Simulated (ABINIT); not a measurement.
SnP:

```
CELL_PARAMETERS angstrom
0.00000 2.77934 2.77934
2.77934 0.00000 2.77934
2.77934 2.77934 0.00000
ATOMIC_POSITIONS crystal
Sn 0.50000 0.50000 0.50000
P 0.00000 0.00000 0.00000
```

The cell comes from a database or a generator and needn't be the stable form of this composition.

```yaml
Program: ABINIT 10.8.3 (patched build)
Task: single point
Functional: PBE
Potentials_or_basis: JTH PAW PBE v2.0
Cutoff: 599 eV
k_mesh: 8 × 8 × 8
Occupations: fermi-dirac, width 0.05 eV
Spin: no spin polarisation
```

On this cell: pressure 1.3 GPa; largest force zero by symmetry; band gap on the k mesh none (metal or under the smearing width).

The same run follows on a disturbed copy (atoms moved at random, drawn with an rms of 0.05 Å):

```
Sn P
1.0
     0.00000    2.77934    2.77934
     2.77934    0.00000    2.77934
     2.77934    2.77934    0.00000
Sn P
1 1
Direct
  0.50049 0.49695 0.49559
  0.98547 0.02026 0.00592
```

Q: What changes?

A: The energy (extrapolated to zero smearing) moves by +3.9 meV/atom; pressure 1.6 GPa; largest force 0.166 eV/Å; band gap on the k mesh none (metal or under the smearing width).

Forces in eV/Å, atoms in the order of the input:
```
Sn   0.162 -0.020  0.034
P   -0.162  0.020 -0.034
```

Stress tensor (GPa, compression positive):
```
 2.37 -0.02  0.06
-0.02  1.23  0.00
 0.06  0.00  1.28
```

Time and hardware: of two timed runs behind this (PBE single point; inputs of 2 atoms), the shorter took 18 s of wall time and the longer 2.2 min, on one thread of Arm Neoverse V1. Launch command: `abinit run.abi > log 2>&1`. The hosts were shared with other jobs.
